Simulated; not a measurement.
Ca₂Ga₂SiH₂O₈, one structure, two calculations

Cell: a Materials Project structure (computed, not necessarily an observed phase).

Space group I-4 (No. 82); a = 9.0442, c = 9.0204 Å.

```
site  Wyckoff  site symmetry       x       y       z
  Ca       8g              1  0.8633  0.1415  0.8578
  Ga       8g              1  0.2554  0.0020  0.5006
 Si9       2d           -4..  0.5000  0.0000  0.2500
Si10       2c           -4..  0.0000  0.5000  0.2500
   H       8g              1  0.3239  0.6882  0.6614
 O15       8g              1  0.1505  0.8514  0.5897
 O16       8g              1  0.5846  0.8747  0.1471
 O17       8g              1  0.6114  0.3845  0.6158
 O26       8g              1  0.9123  0.3767  0.3529
```

One atom of each set is listed; the run and its k-mesh use a cell of 30 atoms with edges of 7.83, 7.83, 7.83 Å.

First run. The numbers come from a DFT calculation (PBE, plane waves and PAW, scalar-relativistic, 420 eV cutoff, Γ-centred 4×4×4 k-points, Fermi–Dirac smearing 0.02 eV).

```
site  V_zz (10²¹ V/m²)     η
  Ca             -1.72  0.58
  Ga             -3.66  0.76
 Si9             -0.22  0.00
Si10             -0.18  0.00
   H              4.32  0.01
 O15              8.13  0.80
 O16              7.53  0.73
 O17             12.13  0.03
 O26              7.58  0.75
```

Second run. The same atoms and settings, except that the gradients are read without the response of the frozen cores to their surroundings (frozen_core: stored), which the first run includes.

Q: Given the first result, estimate the second.

A: 

```json
{"site": "Ca", "V_zz": "-1.72", "η": "0.58", "change of V_zz": "0.00"}
{"site": "Ga", "V_zz": "-3.42", "η": "0.72", "change of V_zz": "+0.24"}
{"site": "Si9", "V_zz": "-0.19", "η": "0.00", "change of V_zz": "+0.03"}
{"site": "Si10", "V_zz": "-0.16", "η": "0.00", "change of V_zz": "+0.02"}
{"site": "H", "V_zz": "4.32", "η": "0.01", "change of V_zz": "0.00"}
{"site": "O15", "V_zz": "8.35", "η": "0.80", "change of V_zz": "+0.22"}
{"site": "O16", "V_zz": "7.74", "η": "0.73", "change of V_zz": "+0.21"}
{"site": "O17", "V_zz": "12.47", "η": "0.03", "change of V_zz": "+0.34"}
{"site": "O26", "V_zz": "7.79", "η": "0.75", "change of V_zz": "+0.21"}
```

The largest change of V_zz is on O17, from 12.13 to 12.47. In per cent, |V_zz| changes by 0 on Ca, -6 on Ga, 0 on H, +3 on O (all sites that start above 0.5).

Time and hardware: two timed runs behind this (inputs of 30 atoms) needed 1.8 min of wall time each, on one thread of Arm Neoverse V2. Launch command: `dft run input.yaml --threads 1 --pin off --max-ram 3072MiB --backend cpu --events-out ev --progress --plain --runs-dir out`. The hosts were shared, and the program was a development build.
